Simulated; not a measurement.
A crystal relaxed with r2SCAN in a plane-wave code has space group R3m:H (No. 160) and a = 3.807 Å, c = 28.065 Å.

| atom | site | x | y | z |
| --- | --- | --- | --- | --- |
| Xx | 3a | 0.0000 | 0.0000 | 0.0000 |
| Xx | 3a | 0.6667 | 0.3333 | 0.1111 |
| Xx | 3a | 0.3333 | 0.6667 | 0.2221 |
| S | 3a | 0.6667 | 0.3333 | 0.2501 |
| S | 3a | 0.3333 | 0.6667 | 0.1388 |
| S | 3a | 0.6667 | 0.3333 | 0.0279 |

r2SCAN gives a direct gap of 2.76 eV at Γ. With HSE06 the gap is 3.43 eV and direct, at Γ. Meshes: r2SCAN 8×8×8, HSE06 4×4×4.

Problem. Which element is Xx?
A. Cd
B. Hg
C. Zn
D. Mg

Solution. C. Xx is Zn: ZnS (R3m) from a database structure. Zn has 4 S at 2.33–2.34 Å; Zn has 4 S at 2.33 Å; S has 4 Zn at 2.33–2.34 Å; S has 4 Zn at 2.33 Å.

(Simulation; spin polarisation is off.)

Timing: 7 timed runs behind this (inputs of 6 atoms) took 8.2 s to 1.8 min of wall time each (median 28 s), on 4 threads of Arm Neoverse V1. The hosts were shared, and the program was a development build.
